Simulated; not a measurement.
LiHg: enthalpy against pressure

LiHg, Pm-3m, a = 3.258 Å. The structure is a COD entry; whether it is the stable form wasn't checked. The program: PBEsol, PAW, 420 eV, Γ-centred 12×12×12 mesh on 2 atoms, Gaussian smearing 0.10 eV; no spin polarisation. Cell and atoms are relaxed at each pressure, and no other structure is tried, so the rows at high pressure may lie past a change of phase. y is the enthalpy over the state at zero pressure; there V0 = 17.292 Å³/atom. The pressures are the targets, met within 0.08 GPa.

| P (GPa) | y (eV/atom) |
| --- | --- |
| -1.0 | -0.1093 |
| 0.0 | 0.0000 |
| 1.0 | 0.1066 |
| 4.0 | 0.4134 |
| 12.0 | 1.1664 |
| 25.0 | 2.2666 |
| 50.0 | ? |
| 90.0 | 6.7882 |

Task: Fit y = c1 P + c2 P² + c3 P³ to the other rows, say what c1 and c2 mean, and predict the missing value.

Result: Least squares on the rows shown. y = 0.10496 P − 0.00066717 P² + 3.7673×10⁻⁶ P³. Since dH/dP = V, c1 is V0: 0.10496 eV/GPa × 160.2 = 16.815 Å³ against 17.292; c2 = −V0/(2B0) gives B0 = 79 GPa, where a Birch–Murnaghan fit to the volumes of the same runs (not shown) gives 40 GPa: a cubic over this range folds the higher terms into c2. Above P = −c2/(3 c3) = 59 GPa the cubic's slope, the volume, would rise with pressure, so the form fails there. At P = 50.0 the fit asked for gives 4.0510 eV/atom. The run gave 4.1461 eV/atom, so the fit is 0.0951 eV/atom too low, 1.4 % of the span of the series, against an rms of 0.0028 eV/atom on the fitted rows. With a term in P⁴ added, a fit to the same known rows predicts 4.2919 eV/atom, which misses by about as much or more on the other side: the known rows don't fix the higher terms.

The mesh isn't the same in all rows (12×12×12, 14×14×14, 16×16×16). Spin–orbit coupling is left out, which can shift energies with elements as heavy as these.

Timing: 8 of the runs behind this (inputs of 2 atoms) took 12 to 22 s of wall time each (median 14 s), on one thread (processor not recorded). Among them: PBEsol cell relaxation, 14 s. Launch command: `dft run input.yaml --threads 1 --pin off --max-ram 1331MiB --backend cpu --events-out ev --progress --plain --runs-dir out`. The program was a development build.
